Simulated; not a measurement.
Input and command of a plane-wave DFT calculation:

```yaml
crystal:
  lattice:
    - [-1.9507316545, 1.9507316545, 6.8171200621]
    - [1.9507316545, -1.9507316545, 6.8171200621]
    - [1.9507316545, 1.9507316545, -6.8171200621]
  atoms:
    - { symbol: Cu, position: [0.5, 0.0, 0.5] }
    - { symbol: Cu, position: [0.0, 0.5, 0.5] }
    - { symbol: Cu, position: [0.3205866011, 0.3205866011, 0.0] }
    - { symbol: Cu, position: [0.6794133989, 0.6794133989, 0.0] }
    - { symbol: As, position: [0.1340920108, 0.1340920108, 0.0] }
    - { symbol: As, position: [0.8659079892, 0.8659079892, 0.0] }
basis:
  ecutwfc: 420
kpoints:
  mp_grid: { grid: [8, 8, 8] }
hamiltonian:
  xc: pbesol
scf:
  occupations: { method: gaussian, width: 0.1 }
output:
  forces: true
  stress: true
  eigenvalues: true
relax:
  adjacent_minimum: "off"
  f_tol: 0.05
  max_steps: 60
  cell: { stress_tol: 0.5 }
```

```bash
dft run input.yaml --threads 1 --pin off --max-ram 2560MiB --backend cpu --events-out ev --progress --plain --runs-dir out
```

Processor: Intel(R) Xeon(R) 6975P-C (Granite Rapids), 1 thread, on a host shared with other jobs.

Question: Estimate time, memory and problem size.

Answer: About 120 s on 1 thread of Intel(R) Xeon(R) 6975P-C (Granite Rapids), with other jobs on the host, peak memory 0.62 GiB. It solves 64 bands at 59 k points (the mesh reduced by symmetry) with about 1591 plane waves (on the last cell), in 65 SCF iterations over 8 ionic steps.
